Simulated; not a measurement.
MgAl2C2:

```xyz
5
Lattice="3.3770 0.0000 0.0000 -1.6885 2.9246 0.0000 0.0000 0.0000 5.8170" Properties=species:S:1:pos:R:3 pbc="T T T"
Al    1.6885    0.9749    3.6222
Al    0.0000    1.9497    2.1948
Mg    0.0000    0.0000    0.0000
C     1.6885    0.9749    1.5438
C     0.0000    1.9497    4.2732
```

| Item | Value |
| --- | --- |
| Program | unnamed code |
| Task | relaxation of cell and atoms |
| Functional | PBE |
| Potentials or basis | built-in PAW |
| Cutoff | 420 eV (not typed: the program's choice for these potentials) |
| k mesh | 9 × 9 × 5 |
| Occupations | fermi-dirac, width 0.05 eV |
| Spin | no spin polarisation |

At the start: volume 11.49 Å³/atom.

Task: Where does the relaxation end?

Result: It ends after 7 steps and the volume is 11.60 Å³/atom (+1.0 %); space group P-3m1 (No. 164, to 0.05 Å).

The path:
| step | energy change (eV) | largest force (eV/Å) | volume (Å³) |
| --- | --- | --- | --- |
| 1 | 0.0000 | 3.0690 | 57.45 |
| 2 | -0.3499 | 1.1130 | 57.11 |
| 3 | -0.4377 | 0.6018 | 57.82 |
| 4 | -0.4849 | 0.1748 | 58.03 |
| 5 | -0.4903 | 0.0200 | 57.97 |
| 6 | -0.4904 | 0.0009 | 58.00 |
| 7 | -0.4910 | 0.0008 | 58.00 |

Final structure:
```
CELL_PARAMETERS angstrom
3.39085 0.00000 0.00000
-1.69543 2.93656 0.00000
0.00000 0.00000 5.82480
ATOMIC_POSITIONS crystal
Al 0.66667 0.33333 0.64996
Al 0.33333 0.66667 0.35004
Mg 0.00000 0.00000 0.00000
C 0.66667 0.33333 0.27010
C 0.33333 0.66667 0.72990
```

Caveat: the plane-wave basis is chosen anew once the cell has moved, so the energies of steps on either side of that aren't comparable.

Time and hardware: the PBE cell relaxation behind this (5 atoms in its input) took 13 s of wall time on 2 threads of Intel Xeon Platinum 8259CL (Skylake/Cascade Lake), with a peak memory of 0.43 GiB. The command was `dft run input.yaml --threads 2 --pin off --max-ram 5632MiB --backend cpu --events-out ev --progress --plain --runs-dir out`. The host was shared, so the time is rough. The program was a development build.
